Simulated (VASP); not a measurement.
## GaAs: GW quasiparticle gap

Wanted: how far GW moves the Kohn-Sham levels of GaAs. The cell is of the zinc-blende type, one of the forms listed for this formula. The start is a cell from a database of measured crystal structures.

Calculated with VASP 6.6.1; PBE; plane waves and PAW (Ga_d_GW, As_GW), in the first sound run; inputs show where later runs differ.

**Measured values to reproduce.**

For GaAs, zincblende (semi-insulating GaAs(001) reference substrate with native oxide, 300 K), “Evidence of valence band perturbations in GaAsN/GaAs(001): A combined variable-angle spectroscopic ellipsometry and modulated photoreflectance investigation” (2008, arxiv:0805.2212) gives, by variable-angle spectroscopic ellipsometry, parametric critical-point fit: band gap (direct gap E0 at Gamma from ellipsometry) 1.412 ± 0.01 eV.

### Step 1. Starting point

Symmetry: F-43m, No. 216, cubic system. Conventional cell: a = 5.654 Å, b = 5.654 Å, c = 5.654 Å, α = 90.00°, β = 90.00°, γ = 90.00°. Ga has 4 As at 2.45 Å nearest. Nearest to As lie 4 Ga at 2.45 Å. Farther neighbours are not listed.

### Step 2. Ground state, k-mesh 4×4×4

The orbitals come from a self-consistent PBE run with a tight EDIFF and a narrow smearing. KPOINTS_OPT adds the bands along a path, which shows whether the mesh holds the band edges.

Contents of INCAR:

```
SYSTEM = GaAs
PREC = Accurate
ENCUT = 430
EDIFF = 1E-08
NELM = 100
ISMEAR = 0
SIGMA = 0.01
LREAL = .FALSE.
ALGO = Normal
GGA = PE
NBANDS = 15
LORBIT = 11
LWAVE = .TRUE.
LCHARG = .FALSE.
KPAR = 8
```

Contents of POSCAR:

```
GaAs
1.0
    0.0000000000      2.8268500000      2.8268500000
    2.8268500000      0.0000000000      2.8268500000
    2.8268500000      2.8268500000      0.0000000000
Ga As
1 1
Direct
    0.0000000000      0.0000000000      0.0000000000
    0.2500000000      0.2500000000      0.2500000000
```

Contents of KPOINTS:

```
Automatic mesh
0
Gamma
4 4 4
0 0 0
```

Contents of KPOINTS_OPT:

```
Line mode
12
Line-mode
Reciprocal
  0.00000000   0.00000000   0.00000000 GAMMA
  0.50000000   0.00000000   0.50000000 X

  0.50000000   0.00000000   0.50000000 X
  0.50000000   0.25000000   0.75000000 W

  0.50000000   0.25000000   0.75000000 W
  0.37500000   0.37500000   0.75000000 K

  0.37500000   0.37500000   0.75000000 K
  0.00000000   0.00000000   0.00000000 GAMMA

  0.00000000   0.00000000   0.00000000 GAMMA
  0.50000000   0.50000000   0.50000000 L

  0.50000000   0.50000000   0.50000000 L
  0.62500000   0.25000000   0.62500000 U

  0.62500000   0.25000000   0.62500000 U
  0.50000000   0.25000000   0.75000000 W

  0.50000000   0.25000000   0.75000000 W
  0.50000000   0.50000000   0.50000000 L

  0.50000000   0.50000000   0.50000000 L
  0.37500000   0.37500000   0.75000000 K

  0.62500000   0.25000000   0.62500000 U
  0.50000000   0.00000000   0.50000000 X
```

Potentials, in the order of the species: Ga_d_GW and As_GW (PBE family, release 64).

Started as:

```bash
mpirun -np 8 vasp_std
```

Log:

```text
[banner, memory and clock lines left out]
running    8 mpi-ranks, on    1 nodes
 distrk:  each k-point on    1 cores,    8 groups
 distr:  one band on    1 cores,    1 groups

 POSCAR found type information on POSCAR GaAs
 POSCAR found :  2 types and       2 ions
|                                                                             |
|           W    W    AA    RRRRR   N    N  II  N    N   GGGG   !!!           |
|           W    W   A  A   R    R  NN   N  II  NN   N  G    G  !!!           |
|           W    W  A    A  R    R  N N  N  II  N N  N  G       !!!           |
|           W WW W  AAAAAA  RRRRR   N  N N  II  N  N N  G  GGG   !            |
|           WW  WW  A    A  R   R   N   NN  II  N   NN  G    G                |
|           W    W  A    A  R    R  N    N  II  N    N   GGGG   !!!           |
|                                                                             |
|     For optimal performance we recommend to set                             |
|       NCORE = 2 up to number-of-cores-per-socket                            |
|     NCORE specifies how many cores store one orbital (NPAR=cpu/NCORE).      |
|     This setting can greatly improve the performance of VASP for DFT.       |
|     The default, NCORE=1 might be grossly inefficient on modern             |
|     multi-core architectures or massively parallel machines. Do your        |
|     Unfortunately you need to use the default for GW and RPA                |
|     calculations (for HF NCORE is supported but not extensively tested      |
|     yet).                                                                   |
|                                                                             |

 LDA part: xc-table for (Slater+PW92), standard interpolation
 POSCAR, INCAR and KPOINTS ok, starting setup
 FFT: planning ... GRIDC
 FFT: planning ... GRID_SOFT
 FFT: planning ... GRID
 WAVECAR not read
 entering main loop
       N       E                     dE             d eps       ncg     rms          rms(c)
DAV:   1     0.109272797062E+03    0.10927E+03   -0.96964E+03   264   0.128E+03
DAV:   2    -0.174648224308E+01   -0.11102E+03   -0.10751E+03   254   0.291E+02
DAV:   3    -0.806196051123E+01   -0.63155E+01   -0.62769E+01   324   0.681E+01
DAV:   4    -0.825532315733E+01   -0.19336E+00   -0.19333E+00   317   0.134E+01
DAV:   5    -0.825731194791E+01   -0.19888E-02   -0.19888E-02   346   0.106E+00    0.424E+00
DAV:   6    -0.808435041180E+01    0.17296E+00   -0.29810E-01   381   0.117E+01    0.245E+00
DAV:   7    -0.805930565640E+01    0.25045E-01   -0.79050E-02   317   0.235E+00    0.792E-01
DAV:   8    -0.806094389947E+01   -0.16382E-02   -0.78781E-03   277   0.578E-01    0.126E-01
DAV:   9    -0.806143809334E+01   -0.49419E-03   -0.11153E-03   304   0.306E-01    0.490E-02
DAV:  10    -0.806160892912E+01   -0.17084E-03   -0.19163E-04   268   0.115E-01    0.903E-03
DAV:  11    -0.806162799490E+01   -0.19066E-04   -0.26961E-05   324   0.530E-02    0.338E-03
DAV:  12    -0.806162833544E+01   -0.34054E-06   -0.15416E-06   300   0.101E-02    0.961E-04
DAV:  13    -0.806162824828E+01    0.87163E-07   -0.99714E-08   378   0.384E-03    0.128E-04
DAV:  14    -0.806162825477E+01   -0.64870E-08   -0.67280E-09   211   0.675E-04
   1 F= -.80616283E+01 E0= -.80616283E+01  d E =-.726532E-16
 Start KPOINTS_OPT (optional k-point list driver)
k-point batch [1-8\120]
       N       E                     dE             ncg
DAV:   1     0.225883701889E+03   -0.15499E+04      240
DAV:   2    -0.824794751787E+03   -0.10507E+04      247
DAV:   3    -0.891596206605E+03   -0.66801E+02      331
DAV:   4    -0.893493428231E+03   -0.18972E+01      279
DAV:   5    -0.893551425245E+03   -0.57997E-01      369
DAV:   6    -0.893552555830E+03   -0.11306E-02      322
DAV:   7    -0.893552578446E+03   -0.22616E-04      369
DAV:   8    -0.893552578719E+03   -0.27266E-06      308
DAV:   9    -0.893552578720E+03   -0.15488E-08      290
[...]
k-point batch [113-120\120]
       N       E                     dE             ncg
DAV:   1     0.189547333554E+02   -0.48759E+04      256
DAV:   2    -0.937047311087E+03   -0.95600E+03      261
DAV:   3    -0.986406555110E+03   -0.49359E+02      352
DAV:   4    -0.988094246044E+03   -0.16877E+01      311
DAV:   5    -0.988108123539E+03   -0.13877E-01      352
DAV:   6    -0.988108622050E+03   -0.49851E-03      332
DAV:   7    -0.988108625711E+03   -0.36609E-05      352
DAV:   8    -0.988108625796E+03   -0.85442E-07      360
DAV:   9    -0.988108625797E+03   -0.11405E-08      288
 writing wavefunctions
```

Wall time 6.4 s (8 MPI ranks of Intel Xeon 6975P-C (Granite Rapids), shared host); peak memory 1.2 GiB; 43 s of CPU time.

Lines that name or quote the potential files are left out of all logs, and their timing lines are given in words.

From OUTCAR (step 2):

```text
ion  position               nearest neighbor table
   1  0.000  0.000  0.000-   2 2.45   2 2.45   2 2.45   2 2.45
   2  0.250  0.250  0.250-   1 2.45   1 2.45   1 2.45   1 2.45

  LATTYP: Found a face centered cubic cell.
 ALAT       =     5.6537000000

 Subroutine GETGRP returns: Found 24 space group operations
 (whereof 24 operations were pure point group operations)

The static configuration has the point symmetry T_d .

 Found      8 irreducible k-points:

   k-points           NKPTS =      8   k-points in BZ     NKDIM =      8   number of bands    NBANDS=     15

   dimension x,y,z NGX =    28 NGY =   28 NGZ =   28
   dimension x,y,z NGXF=    56 NGYF=   56 NGZF=   56

   ENCUT  =  430.0 eV  31.60 Ry    5.62 a.u.   6.76  6.76  6.76*2*pi/ulx,y,z

   NELECT =      18.0000    total number of electrons

 k-points in reciprocal lattice and weights: Automatic mesh
   0.00000000  0.00000000  0.00000000       0.016
   0.25000000  0.00000000  0.00000000       0.125
   0.50000000  0.00000000  0.00000000       0.062
   0.25000000  0.25000000  0.00000000       0.094
   0.50000000  0.25000000  0.00000000       0.375
  -0.25000000  0.25000000  0.00000000       0.188
   0.50000000  0.50000000  0.00000000       0.047
  -0.25000000  0.50000000  0.25000000       0.094

 average (electrostatic) potential at core
       1 -66.4744       2 -50.3115

 E-fermi :   3.9510

 k-point     1 :       0.0000    0.0000    0.0000
  band No.  band energies     occupation
    ...
      5     -10.8875      2.00000
      6      -8.8339      2.00000
      7       3.8972      2.00000
      8       3.8972      2.00000
      9       3.8972      2.00000
     10       4.3943      0.00000
     11       7.5878      0.00000
     12       7.5878      0.00000
     13       7.5878      0.00000
     14      11.4783      0.00000
    ...

 k-point     2 :       0.2500    0.0000    0.0000
  band No.  band energies     occupation
    ...
      5     -10.8871      2.00000
      6      -8.1410      2.00000
      7      -0.2572      2.00000
      8       3.2132      2.00000
      9       3.2132      2.00000
     10       5.3208      0.00000
     11       8.4566      0.00000
     12       8.4566      0.00000
     13       9.8399      0.00000
     14      12.8423      0.00000
    ...

 k-point     3 :       0.5000    0.0000    0.0000
  band No.  band energies     occupation
    ...
      5     -10.8833      2.00000
      6      -7.0641      2.00000
      7      -2.7656      2.00000
      8       2.7475      2.00000
      9       2.7475      2.00000
     10       4.8709      0.00000
     11       8.4956      0.00000
     12       8.4956      0.00000
     13      11.6335      0.00000
     14      14.3038      0.00000
    ...

  Total        1.0227464      1.0227464      1.0227464      0.0000000     -0.0000000      0.0000000
  in kB       36.2693887     36.2693887     36.2693887      0.0000000     -0.0000000      0.0000000
  external PRESSURE =      36.2693887 kB  Pullay stress =       0.0000000 kB

  energy-cutoff  :      430.00
  volume of cell :       45.18
      direct lattice vectors                 reciprocal lattice vectors
     0.000000000  2.826850000  2.826850000    -0.176875321  0.176875321  0.176875321
     2.826850000  0.000000000  2.826850000     0.176875321 -0.176875321  0.176875321
     2.826850000  2.826850000  0.000000000     0.176875321  0.176875321 -0.176875321

 POSITION                                       TOTAL-FORCE (eV/Angst)
 -----------------------------------------------------------------------------------
      0.00000      0.00000      0.00000        -0.000000     -0.000000     -0.000000
      1.41342      1.41342      1.41342         0.000000      0.000000      0.000000
 -----------------------------------------------------------------------------------
    total drift:                                0.000016      0.000016      0.000016

  FREE ENERGIE OF THE ION-ELECTRON SYSTEM (eV)
  ---------------------------------------------------
  free  energy   TOTEN  =        -8.0616282548 eV

  energy  without entropy=       -8.0616282548  energy(sigma->0) =       -8.06162825

 total charge
# of ion       s       p       d       tot
------------------------------------------
    1        0.858   0.813   9.949  11.620
    2        1.177   1.600   0.030   2.807
--------------------------------------------------
tot          2.035   2.414   9.979  14.428

[... 3 further parts left out ...]
```

Numbers from this step:

- free energy (TOTEN): -8.062 eV
- Fermi energy: 3.951 eV
- pressure: 3.627 GPa
- least gap on mesh and path: 0.4971 eV
- least direct gap on mesh and path: 0.4971 eV

The highest empty bands on the path are converged less tightly, to about 0.1 eV. Electronic bands along the path, in eV, zero at the valence-band top; v1 is the highest filled band, c1 the lowest empty one:

```csv
point,v3,v2,v1,c1,c2,c3,c4
Γ,0.00,0.00,0.00,0.50,3.69,3.69,3.69
0.45 of the way,-3.73,-1.53,-1.53,2.10,3.31,6.20,6.20
X,-6.85,-2.69,-2.69,1.43,1.63,10.13,10.13
0.45 of the way,-6.77,-3.10,-3.02,2.36,2.57,8.39,8.57
W,-6.66,-3.55,-3.36,4.60,4.70,5.37,6.01
0.45 of the way,-6.66,-3.75,-2.87,3.08,4.69,6.46,6.89
K,-6.66,-3.88,-2.27,1.93,4.61,7.92,8.02
0.45 of the way,-4.91,-2.74,-0.82,2.72,4.97,4.99,5.60
Γ,0.00,0.00,0.00,0.50,3.69,3.69,3.69
0.45 of the way,-3.78,-0.60,-0.60,1.49,4.49,4.49,5.57
L,-6.66,-1.15,-1.15,0.97,4.60,4.60,7.74
0.45 of the way,-6.55,-2.84,-1.57,2.32,4.52,5.63,7.73
U,-6.66,-3.88,-2.27,1.93,4.61,7.92,8.02
0.45 of the way,-6.66,-3.79,-2.72,2.77,4.67,6.75,7.14
W,-6.66,-3.55,-3.36,4.60,4.70,5.37,6.01
0.45 of the way,-6.50,-3.40,-2.09,3.17,4.17,6.42,7.67
L,-6.66,-1.15,-1.15,0.97,4.60,4.60,7.74
0.55 of the way,-6.52,-3.20,-1.71,2.37,4.83,6.02,7.36
K,-6.66,-3.88,-2.27,1.93,4.61,7.92,8.02
jump to U,-6.66,-3.88,-2.27,1.93,4.61,7.92,8.02
0.55 of the way,-6.81,-3.15,-2.60,1.61,2.39,9.29,9.49
X,-6.85,-2.69,-2.69,1.43,1.63,10.13,10.13
```

Of the projections kept (Ga, As), the largest for each band there; the rest of the weight can lie on other orbitals:

```csv
point,v3,v2,v1,c1,c2,c3,c4
Γ,As 0.74,As 0.74,As 0.74,Ga 0.52,Ga 0.79,Ga 0.79,Ga 0.79
X,Ga 0.75,As 0.61,As 0.61,Ga 0.63,Ga 0.62,Ga 0.56,Ga 0.56
W,Ga 0.77,As 0.62,As 0.56,As 0.57,As 0.74,Ga 0.71,Ga 0.75
K,Ga 0.75,As 0.59,As 0.61,Ga 0.62,As 0.54,Ga 0.59,Ga 0.55
Γ,As 0.74,As 0.74,As 0.74,Ga 0.52,Ga 0.79,Ga 0.79,Ga 0.79
L,Ga 0.63,As 0.65,As 0.65,Ga 0.61,Ga 0.67,Ga 0.67,As 0.57
```

The electronic bands as a text plot (rows in eV, shown from -6.8 to 3.7 only):

```
    3.5 |++         +             +                 +
    3.0 |  +++      +  +                             +
    2.6 |  ++ +           +++++                 +     +        +
    2.2 |      ++  +    +      +            ++++          ++++
    1.7 | +  ++  ++      +      +   ++     +           +      +++
    1.3 |+     +++               + +  ++  +              +      +
    0.8 |                               ++              +
    0.4 |                         +
    0.0 |*                     *****
   -0.5 |**                   * *   **
   -0.9 |  *                ** * *    ****
   -1.4 | * *              *       *      ***          ****
   -1.8 |    *            *     *          * *       *** * **
   -2.2 |  *  **        **    *     *         **    *     *  **
   -2.7 |       ***    *     * *            *   *     *        **
   -3.1 |   *      ** *     *        *           * * *     *   *
   -3.6 |            ***   *                 *   ****       * *
   -4.0 |               ***                   ***            *
   -4.4 |    *                *       *
   -4.9 |                    *
   -5.3 |     *             *          *
   -5.7 |      *           *
   -6.2 |       *         *             *
   -6.6 |        *********               ************************
         Γ       X    W  K        Γ      L     U  W     L   K|U X
```

The cell has a gap of 0.497 eV on mesh and path and a pressure of +3.6 GPa, which holds the misfit of the given cell and coordinates with this functional, and any error of cutoff, mesh and data sets. Spin-orbit coupling is left out, which can shift or reorder these edges.

### Step 3. Empty bands, k-mesh 4×4×4

The next step needs empty bands that the ground-state run didn't converge, so the Hamiltonian is diagonalised exactly for NBANDS bands, in a single step. LOPTICS writes the k-derivatives of the orbitals (WAVEDER), which give the long-wavelength limit of the screening.

Contents of INCAR:

```
SYSTEM = GaAs
PREC = Accurate
ENCUT = 430
ISMEAR = 0
SIGMA = 0.01
LREAL = .FALSE.
GGA = PE
NBANDS = 104
ALGO = Exact
NELM = 1
LWAVE = .TRUE.
LCHARG = .FALSE.
LOPTICS = .TRUE.
NEDOS = 1000
CSHIFT = 0.1
```

POSCAR is that of step 2.

KPOINTS is that of step 2.

Started as:

```bash
mpirun -np 8 vasp_std
```

Log:

```text
[banner, memory and clock lines left out]
running    8 mpi-ranks, on    1 nodes
 distrk:  each k-point on    8 cores,    1 groups
 distr:  one band on    1 cores,    8 groups

 POSCAR found type information on POSCAR GaAs
 POSCAR found :  2 types and       2 ions
 [... a notice as in an earlier step ...]

 LDA part: xc-table for (Slater+PW92), standard interpolation
 found WAVECAR, reading the header
  number of bands has changed, file:    15 present:   104
  trying to continue reading WAVECAR, but it might fail
 POSCAR, INCAR and KPOINTS ok, starting setup
 FFT: planning ... GRIDC
 FFT: planning ... GRID_SOFT
 FFT: planning ... GRID
 reading WAVECAR
 random initialization beyond band           15
 the WAVECAR file was read successfully
 initial charge from wavefunction
 entering main loop
       N       E                     dE             d eps       ncg     rms          rms(c)
DIA:   1    -0.806162825783E+01   -0.80616E+01    0.00000E+00     0   0.000E+00
   1 F= -.80616283E+01 E0= -.80616283E+01  d E =-.526497E-47
 writing wavefunctions
 optical routines
 imaginary and real dielectric function
 recalculating local potential from charge density
 direction            1
 direction            2
 direction            3
```

The job ended after 4.2 s (8 MPI ranks; peak memory 1.1 GiB).

Parts of OUTCAR (step 3):

```text
The static configuration has the point symmetry T_d .

 Found      8 irreducible k-points:

   k-points           NKPTS =      8   k-points in BZ     NKDIM =      8   number of bands    NBANDS=    104

   NELECT =      18.0000    total number of electrons

 E-fermi :   3.9975

 k-point     1 :       0.0000    0.0000    0.0000
  band No.  band energies     occupation
    ...
      5     -10.8875      2.00000
      6      -8.8339      2.00000
      7       3.8972      2.00000
      8       3.8972      2.00000
      9       3.8972      2.00000
     10       4.3942      0.00000
     11       7.5878      0.00000
     12       7.5878      0.00000
     13       7.5878      0.00000
     14      11.4783      0.00000
    ...

  Total        1.0240098      1.0240098      1.0240098      0.0000000      0.0000000      0.0000000
  in kB       36.3141923     36.3141923     36.3141923      0.0000000      0.0000000      0.0000000
  external PRESSURE =      36.3141923 kB  Pullay stress =       0.0000000 kB

  FREE ENERGIE OF THE ION-ELECTRON SYSTEM (eV)
  ---------------------------------------------------
  free  energy   TOTEN  =        -8.0616282578 eV

  energy  without entropy=       -8.0616282578  energy(sigma->0) =       -8.06162826

 plasma frequency squared (from intraband transitions) (eV^2)
  --------------------------------------------------------------------------------------
       0.000       0.000       0.000
       0.000       0.000      -0.000
       0.000      -0.000       0.000

[... 14 parts as in an earlier step ...]
```

The gap is read on the k-mesh alone, so it is an upper bound where the band edges lie off the mesh.

A gap read on the k-mesh alone can miss the band edges.

Numbers from this step:

| Item | Value |
| --- | --- |
| gap on the k-mesh | 0.4970 eV |
| least direct gap on the k-mesh | 0.4970 eV |

WAVECAR now holds 104 bands for 18 electrons. Its independent-particle dielectric tensor has xx, yy, zz = 154.5, 154.5, 154.5 on this mesh, which isn't tested for convergence in mesh or bands and lacks local fields. A value this large is set by the few k points at the smallest gap, and it enters the screening of any GW step.

(Part 1 of 3 ends here.)

[Lines on the potential files, build, host, timing and source positions are cut from VASP's logs without a mark.]

[Logs are printed without paths, hosts, clocks, repeated set-up lines and the standing remarks that a program may print on its own settings, such as how far it seeks lower states.]

[Hosts, paths, dates, database ids (printed as entryN), source tags and the programs' standing remarks are cut or masked in the printed files.]

[Pressures printed for these runs are not shown converged in the cutoff: they can be off by several GPa and have the wrong sign.]

[In band tables of VASP the shares of atoms and orbitals are scaled to a sum of 1 inside the atoms' spheres.]
